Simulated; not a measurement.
Te2Pd (Merenskyite) under changes of volume

One of the cells (24.111 Å³/atom); the others are scaled copies at fixed shape and fractional positions:

```
Te Pd
1.0
     4.03650    0.00000    0.00000
    -2.01825    3.49571    0.00000
     0.00000    0.00000    5.12620
Te Pd
2 1
Cartesian
  2.0183 1.1652 3.8446
  0.0000 2.3305 1.2815
  0.0000 0.0000 0.0000
```

* Program: an electronic-structure code
* Functional: LDA
* Potentials or basis: all-electron LAPW, scalar-relativistic
* Cutoff: 265 eV (chosen from the basis error)
* Basis error allowed: 0.002 eV/atom
* k mesh: 8 × 8 × 5
* Occupations: fermi-dirac, width 0.05 eV
* Spin: no spin polarisation

```tsv
volume (Å³/atom)	energy over the lowest point (meV/atom)	pressure (GPa)	largest force (eV/Å)
22.664	33.85	7.6	1.216
23.147	15.22	4.9	0.977
23.629	4.23	2.5	0.759
24.111	0.00	0.3	0.559
24.593	1.84	-1.5	0.378
25.075	?	?	?
25.558	21.04	-4.7	0.060
```

Q: What does the run at 25.075 Å³/atom give?

A: Energy over the lowest point 9.08 meV/atom; pressure -3.2 GPa; largest force 0.212 eV/Å.

Worked out: A Birch-Murnaghan fit of order 3 (a polynomial in V^(-2/3)) to the other rows has its minimum at 24.20 Å³/atom with B0 = V·E''(V) = 98 GPa and B' = 4.8 at fixed shape and positions, which overstates the stiffness. It gives 9.03 meV/atom at 25.075 Å³/atom, against the run's 9.08, and -dE/dV = -3.2 GPa, against -3.2.

Energies are extrapolated to zero smearing.

Caveats: the cell's inner coordinates are idealised or old, which leaves forces on the atoms.

Cost: 7 timed runs behind this (LDA single point; inputs of 3 atoms) took 16 to 18 s of wall time each (median 17 s), on 2 threads of Arm Neoverse V1. Launch command: `dft run input.yaml --threads 2 --pin off --max-ram 8192MiB --backend cpu --events-out ev --progress --plain --runs-dir out`. The hosts were shared with other jobs. The program was a development build.
